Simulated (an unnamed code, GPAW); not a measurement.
## A script for AlGaP2 (GLLB-SC)

These are simulated results from GPAW 26.7.0, not measurements. The cell began as a database structure and was relaxed with r2SCAN in plane waves (unnamed code). It may be hypothetical. All runs are without spin polarisation.

It is tetragonal, P-4m2 (No. 115); conventional cell a = 3.868 Å, c = 5.459 Å, 20.42 Å³ an atom. Al has 4 P at 2.37 Å; Ga has 4 P at 2.37 Å; P has 2 Al at 2.37 Å and 2 Ga at 2.37 Å.

GLLB-SC is a model potential. Its fundamental gap is the Kohn-Sham gap plus a derivative discontinuity, which the script evaluates at the band edges among the listed k points. Its total energy isn't variational and serves nothing here.

run.py reads:

```python
import json
from ase import Atoms
from gpaw import GPAW, PW, FermiDirac

atoms = Atoms(['Al', 'Ga', 'P', 'P'],
              cell=[[3.867889, 0.0, 0.0], [0.0, 3.867889, 0.0], [0.0, 0.0, 5.458708]],
              scaled_positions=[[0.5, 0.5, 0.5], [0.0, 0.0, 0.0], [0.0, 0.5, 0.250187], [0.5, 0.0, 0.749813]],
              pbc=True)
calc = GPAW(mode=PW(400), xc='GLLBSC', kpts={'size': (4, 4, 4), 'gamma': True},
            occupations=FermiDirac(0.02), maxiter=100, legacy_gpaw=True, txt='gpaw.txt')
atoms.calc = calc
res = {'energy': atoms.get_potential_energy(force_consistent=True)}
res['electrons'] = calc.get_number_of_electrons()
res['k'] = calc.get_ibz_k_points().tolist()
res['levels'] = [calc.get_eigenvalues(kpt=i).tolist() for i in range(len(res['k']))]
points = [[0.0, 0.0, 0.0], [0.0, 0.5, 0.0], [0.5, 0.5, 0.0], [0.0, 0.0, 0.5], [0.0, 0.5, 0.5], [0.5, 0.5, 0.5], [0.463542, 0.463542, 0.0], [0.0, 0.0, 0.05]]
bands = calc.fixed_density(kpts=points, symmetry='off', nbands=round(res['electrons']) // 2 + 6, convergence={'bands': -2}, txt='bands.txt')
res['points'] = [bands.get_eigenvalues(kpt=i).tolist() for i in range(len(points))]
homo, lumo = bands.get_homo_lumo()
potential = calc.hamiltonian.xc.response.calculate_discontinuity_potential(homo, lumo)
res['discontinuity'] = bands.hamiltonian.xc.response.calculate_discontinuity(potential)
json.dump(res, open('results.json', 'w'))
print('free energy (eV):', round(res['energy'], 5))
```

Command: `python run.py`.

The log gpaw.txt, trimmed of paths, versions and times, then the last line on the terminal. An iter line gives the energy in eV and the logarithms of the changes of orbitals (plane waves alone) and density (c: converged):

```
___ ___ ___ _ _ _
 |   |   |_  | | | |

 | | | | | . | | | |

 |__ |  _|___|_____|  26.7.0
 |___|_|

Input parameters:
  kpts: {gamma: True,
         size: (4, 4, 4)}
  maxiter: 100
  mode: {ecut: 400.0,
         name: pw}
  occupations: {fixmagmom: False,
                name: fermi-dirac,
                width: 0.02}
  xc: GLLBSC

System changes: positions, numbers, cell, pbc, initial_charges, initial_magmoms

Initialize ...

species:
  Al:
    name:    Aluminium
    Z:       13.0
    valence: 3
    core:    10
    charge:  0.0  # [|e|]
    compensation charges:
      type: gauss
      rc: 0.34  # [Å]
      lmax: 2
    cutoffs:
      filter: 1.91  # [Å]
      core: 2.36  # [Å]
    projectors
    | kind |    occ | energy [eV] | rcut [Å] |

    |------|--------|-------------|----------|

    |   3s |  2.000 |      -7.950 |    1.085 |

    |   3p |  1.000 |      -3.225 |    1.085 |

    |    s |        |      19.261 |    1.085 |

    |    p |        |      23.986 |    1.085 |

    |    d |        |       0.000 |    1.085 |

    Using partial waves for Al as LCAO basis

  Ga:
    name:    Gallium
    Z:       31.0
    valence: 3
    core:    28
    charge:  0.0  # [|e|]
    compensation charges:
      type: gauss
      rc: 0.37  # [Å]
      lmax: 2
    cutoffs:
      filter: 2.06  # [Å]
      core: 4.02  # [Å]
    projectors
    | kind |    occ | energy [eV] | rcut [Å] |

    |------|--------|-------------|----------|

    |   4s |  2.000 |      -9.380 |    1.164 |

    |   4p |  1.000 |      -3.146 |    1.164 |

    |    s |        |      17.831 |    1.164 |

    |    p |        |      24.065 |    1.164 |

    |    d |        |       0.000 |    1.164 |

    Using partial waves for Ga as LCAO basis

  P:
    name:    Phosphorus
    Z:       15.0
    valence: 5
    core:    10
    charge:  0.0  # [|e|]
    compensation charges:
      type: gauss
      rc: 0.30  # [Å]
      lmax: 2
    cutoffs:
      filter: 1.69  # [Å]
      core: 1.81  # [Å]
    projectors
    | kind |    occ | energy [eV] | rcut [Å] |

    |------|--------|-------------|----------|

    |   3s |  2.000 |     -16.108 |    0.953 |

    |   3p |  3.000 |      -7.835 |    0.953 |

    |    s |        |      11.103 |    0.953 |

    |    p |        |      19.376 |    0.953 |

    |    d |        |       0.000 |    0.953 |

    Using partial waves for P as LCAO basis

Reference energy: -78006.178017  # eV

Spin-paired calculation

Convergence criteria:
 Maximum [total energy] change in last 3 cyles: 0.0005 eV / valence electron
 Maximum integral of absolute [dens]ity change: 0.0001 electrons / valence electron
 Maximum integral of absolute [eigenst]ate change: 4e-08 eV^2 / valence electron
 Maximum number of scf [iter]ations: 100
 (Square brackets indicate name in SCF output, whereas a 'c' in
 the SCF output indicates the quantity has converged.)

Symmetries present (total): 8

  ( 1  0  0)  ( 1  0  0)  ( 0  1  0)  ( 0  1  0)  ( 0 -1  0)  ( 0 -1  0)
  ( 0  1  0)  ( 0 -1  0)  ( 1  0  0)  (-1  0  0)  ( 1  0  0)  (-1  0  0)
  ( 0  0  1)  ( 0  0  1)  ( 0  0 -1)  ( 0  0 -1)  ( 0  0 -1)  ( 0  0 -1)

  (-1  0  0)  (-1  0  0)
  ( 0  1  0)  ( 0 -1  0)
  ( 0  0  1)  ( 0  0  1)

64 k-points: 4 x 4 x 4 Monkhorst-Pack grid + [1/8,1/8,1/8]
18 k-points in the irreducible part of the Brillouin zone
       k-points in crystal coordinates                weights
   0:     0.00000000    0.00000000    0.00000000          1/64
   1:     0.00000000    0.00000000    0.25000000          2/64
   2:     0.00000000    0.00000000    0.50000000          1/64
   3:     0.25000000    0.00000000    0.00000000          4/64
   4:     0.25000000    0.00000000    0.25000000          8/64
   5:     0.25000000    0.00000000    0.50000000          4/64
   6:     0.25000000    0.25000000    0.00000000          4/64
   7:     0.25000000    0.25000000    0.25000000          8/64
   8:     0.25000000    0.25000000    0.50000000          4/64
   9:     0.50000000    0.00000000    0.00000000          2/64
          ...
  17:     0.50000000    0.50000000    0.50000000          1/64

Wave functions: Plane wave expansion
  Cutoff energy: 400.000 eV
  Number of coefficients (min, max): 1458, 1508
  Pulay-stress correction: 0.000000 eV/Ang^3 (de/decut=0.000000)
  Using FFTW library
  ScaLapack parameters: grid=1x1, blocksize=None
  Wavefunction extrapolation:
    Improved wavefunction reuse through dual PAW basis

Occupation numbers: Fermi-Dirac:
  width: 0.0200  # eV

Eigensolver
   Davidson(niter=2)

Densities:
  Coarse grid: 18*18*27 grid
  Fine grid: 36*36*54 grid
  Total Charge: 0.000000

Density mixing:
  Method: separate
  Backend: msr1
  Linear mixing parameter: 0.05
  old densities: 10
  Width of damping distribution: 1.1
  Damping of long wavelength oscillations: 20

Hamiltonian:
  XC and Coulomb potentials evaluated on a 36*36*54 grid
  Using the GLLBSC Exchange-Correlation functional
  External potential:
    NoExternalPotential

XC parameters: GLLBSC functional being used consists of
  -----------------------------------------------------------------------
  | Weight | Module     | Description                                   |

  -----------------------------------------------------------------------
  |  1.000 | SCREENING  | GGA_X_PBE_SOL with 2 nearest neighbor stencil |

  |  1.000 | RESPONSE   | eps=0.0500 eV                                 |

  |  1.000 | XC         | GGA_C_PBE_SOL with 2 nearest neighbor stencil |

  -----------------------------------------------------------------------

Total number of cores used: 1

Number of atoms: 4
Number of atomic orbitals: 16
Number of bands in calculation: 14
Number of valence electrons: 16
Bands to converge: occupied

... initialized

Initializing position-dependent things.

Density initialized from atomic densities
Creating initial wave functions:
  14 bands from LCAO basis set

   .---------.
  /|         |

 * |         |

 | |         |

 | |  P      |

 | |   Al    |

 |P|         |

 | .---------.
 |/         /
 Ga--------*
Positions:
   0 Al     1.933944    1.933944    2.729354    ( 0.0000,  0.0000,  0.0000)
   1 Ga     0.000000    0.000000    0.000000    ( 0.0000,  0.0000,  0.0000)
   2 P      0.000000    1.933944    1.365698    ( 0.0000,  0.0000,  0.0000)
   3 P      1.933944    0.000000    4.093010    ( 0.0000,  0.0000,  0.0000)

Unit cell:
           periodic     x           y           z      points  spacing
  1. axis:    yes    3.867889    0.000000    0.000000    18     0.2149
  2. axis:    yes    0.000000    3.867889    0.000000    18     0.2149
  3. axis:    yes    0.000000    0.000000    5.458708    27     0.2022

  Lengths:   3.867889   3.867889   5.458708
  Angles:   90.000000  90.000000  90.000000

Effective grid spacing dv^(1/3) = 0.2106

iter:   1   -21.070748
iter:   2   -21.641905   -1.27  -0.71
iter:   3   -20.784884   -0.99  -0.71
iter:   4   -20.811571   -2.00  -1.04
iter:   5   -20.630856   -2.11  -1.10
iter:   6   -20.603531   -3.49  -1.56
iter:   7   -20.592010   -3.88  -1.75
iter:   8   -20.559096   -3.19  -1.74
iter:   9   -20.559160   -4.72  -2.71
iter:  10   -20.557375c  -5.60  -3.30
iter:  11   -20.555829c  -6.30  -3.22
iter:  12   -20.555720c  -6.95  -4.08c
iter:  13   -20.555801c  -8.09c -4.15c

Converged after 13 iterations.

Energy contributions relative to reference atoms: (reference = -78006.178017)

Kinetic:        +58.557644
Potential:      -51.319180
External:        +0.000000
XC:             -27.926929
Entropy (-ST):   +0.000000
Local:           +0.132665
SIC:             +0.000000
--------------------------
Free energy:    -20.555801
Extrapolated:   -20.555801

GLLBSC response reference energy: 3.75397 eV (from HOMO)

Showing only first 2 kpts
 Kpt  Band  Eigenvalues  Occupancy
  0     6      3.75408    2.00000
  0     7      3.75408    2.00000
  0     8      5.68801    0.00000
  0     9      5.83178    0.00000

  1     6      3.23125    2.00000
  1     7      3.23125    2.00000
  1     8      5.77507    0.00000
  1     9      6.61238    0.00000

Fermi level: 4.53692

Gap: 1.840 eV
Transition (v -> c):
  (s=0, k=0, n=7, [0.00, 0.00, 0.00]) -> (s=0, k=15, n=8, [0.50, 0.50, 0.00])
Direct/indirect transitions are different
Direct gap: 1.934 eV
Transition at: (s=0, k=0, n=7, [0.00, 0.00, 0.00])

free energy (eV): -20.5558
```

The gap in the log is over the mesh alone; results.json adds the listed points. GLLB-SC gives a gap of 2.63 eV (1.820 eV Kohn-Sham over the listed points plus 0.808 eV discontinuity). On the same cell, plane-wave PBE (unnamed code, 6×6×6 k points and the special points) gives a gap of 1.60 eV and r2SCAN a gap of 1.89 eV; on shared hosts these took about 6.1 and 12 core-seconds on the 4-atom cell. Semilocal gaps usually lie below measured ones.
